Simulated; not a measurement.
Input and command of a calculation (plane waves; scalar-relativistic PAW potentials unless the input names others):

```yaml
crystal:
  lattice:
    - [5.87, 0.0, 0.0]
    - [0.0, 5.87, 0.0]
    - [0.0, 0.0, 5.87]
  atoms:
    - { symbol: Cs, position: [0.0, 0.0, 0.0] }
    - { symbol: Pb, position: [0.5, 0.5, 0.5] }
    - { symbol: Br, position: [0.0, 0.5, 0.5] }
    - { symbol: Br, position: [0.5, 0.0, 0.5] }
    - { symbol: Br, position: [0.5, 0.5, 0.0] }
basis:
  ecutwfc: 420
kpoints:
  mp_grid: { grid: [6, 6, 6] }
hamiltonian:
  xc: pbesol
scf:
  occupations: { method: gaussian, width: 0.02 }
  mixing: { algorithm: broyden, beta: 1.0, ndim: 1, preconditioner: none }
  max_iter: 50
output:
  forces: true
  eigenvalues: true
  stress: true
```

```bash
dft run input.yaml --threads 2 --pin off --max-ram 7168MiB --backend cpu --events-out ev --progress --plain --runs-dir out
```

Abridged log:
```
Basis set: ecut = 420 eV, 3911 PW (Γ), exchange–correlation on 80×80×80 points (8 copies of the dense FFT grid, shifted against one another)
Bands: 27, of which v1, the nominal top of the filled ones, is band 22 counted from 1 (21 counted from 0)
Symmetry: 48 space group operations
k-points: 20 of 216
SCF iter   1: F=—  HF=-25556.476596 eV  |F-HF|=—  |Δ(HF+E_count)|=         —  Δρ=1.48e-3  dr2=6.85e-3  ethr=1.77e-3  ⟨swp⟩=8.5  Hψ=2968  notcnv=0
SCF iter   2: F=—  HF=-25556.477873 eV  |F-HF|=—  |Δ(HF+E_count)|=   1.28e-3  Δρ=1.29e-3  dr2=6.38e-3  ethr=1.56e-5  ⟨swp⟩=3.0  Hψ=1306  notcnv=0  defer=20  κ⁻¹=1.0e0(r=1)
SCF iter   3: F=—  HF=-25556.475635 eV  |F-HF|=—  |Δ(HF+E_count)|=   2.24e-3  Δρ=2.72e-4  dr2=2.36e-4  ethr=1.45e-5  ⟨swp⟩=2.9  Hψ=984  notcnv=0  defer=20  κ⁻¹=1.0e0(r=1)
SCF iter   4: F=—  HF=-25556.475558 eV  |F-HF|=—  |Δ(HF+E_count)|=   7.79e-5  Δρ=8.40e-5  dr2=1.04e-5  ethr=5.35e-7  ⟨swp⟩=2.0  Hψ=941  notcnv=0  defer=20  κ⁻¹=1.0e0(r=1)
SCF iter   5: F=—  HF=-25556.475555 eV  |F-HF|=—  |Δ(HF+E_count)|=   2.55e-6  Δρ=4.97e-5  dr2=4.86e-6  ethr=2.36e-8  ⟨swp⟩=2.1  Hψ=975  notcnv=0  defer=20  κ⁻¹=1.0e0(r=1)
SCF iter   6: F=—  HF=-25556.475553 eV  |F-HF|=—  |Δ(HF+E_count)|=   1.59e-6  Δρ=2.07e-5  dr2=1.56e-6  ethr=1.11e-8  ⟨swp⟩=2.0  Hψ=940  notcnv=0  defer=20  κ⁻¹=1.0e0(r=1)
SCF iter   7: F=—  HF=-25556.475553 eV  |F-HF|=—  |Δ(HF+E_count)|=   1.83e-7  Δρ=1.84e-5  dr2=9.55e-7  ethr=3.55e-9  ⟨swp⟩=2.4  Hψ=954  notcnv=0  defer=20  κ⁻¹=1.0e0(r=1)
SCF iter   8: F=-25556.475553 eV  HF=-25556.475553 eV  |F-HF|=8.31e-8  |Δ(HF+E_count)|=   3.52e-7  Δρ=6.52e-6  dr2=9.29e-8  ethr=2.27e-10  ⟨swp⟩=9.1  Hψ=2946  notcnv=0
SCF 1 converged in 8 iterations: F = -25556.475553 eV  dr2 = 9.29e-8
SCF converged after 8 iterations
Stability not checked: this state was not tested for a lower state beside it, because the mixer in use, unlike msr1, does not test its closes by its own steps (another_mixer; see scf.mixing.algorithm and scf.lower_state_search)
Free energy (F): -25556.475553 eV
Harris-Foulkes:  -25556.475553 eV  (|F-HF|=8.31e-8)
Internal energy: -25556.475553 eV  (E = F + TS)
E sigma→0 (E₀):  -25556.475553 eV
Fermi energy:    4.435076 eV
--- Forces (eV/Å), atoms counted from 1 ---
  atom   1  Cs     0.00000000     0.00000000     0.00000000
  atom   2  Pb     0.00000000     0.00000000     0.00000000
  atom   3  Br     0.00000000     0.00000000     0.00000000
  atom   4  Br     0.00000000     0.00000000     0.00000000
  atom   5  Br     0.00000000     0.00000000     0.00000000
--- Stress (GPa, compression-positive) ---
        0.023272       0.000000       0.000000
        0.000000       0.023272       0.000000
        0.000000       0.000000       0.023272
  P = ⅓ Tr σ = 0.0233 GPa (0.233 kbar)
```

One setting here is unusual or wrong in general: mixing far too strong (scf.mixing: not typed → {"algorithm": "broyden", "beta": 1.0, "ndim": 1, "preconditioner": "none"}). For this cell it did little harm to the result: the run converged in 8 SCF iterations with an energy at zero smearing within 0.01 meV/atom of the reference's, pressure 0.02 GPa, largest force 0.000 eV/Å, gap on the mesh 1.43 eV. A reference run on usual settings, whose relaxation ended at this geometry, converged, and the end of its own relaxation has pressure 0.02 GPa, largest force 0.000 eV/Å, gap on the mesh 1.43 eV.

The run took 2.5 s on 2 threads of Intel(R) Xeon(R) 6975P-C (Granite Rapids), on a shared host, peak memory 0.51 GiB.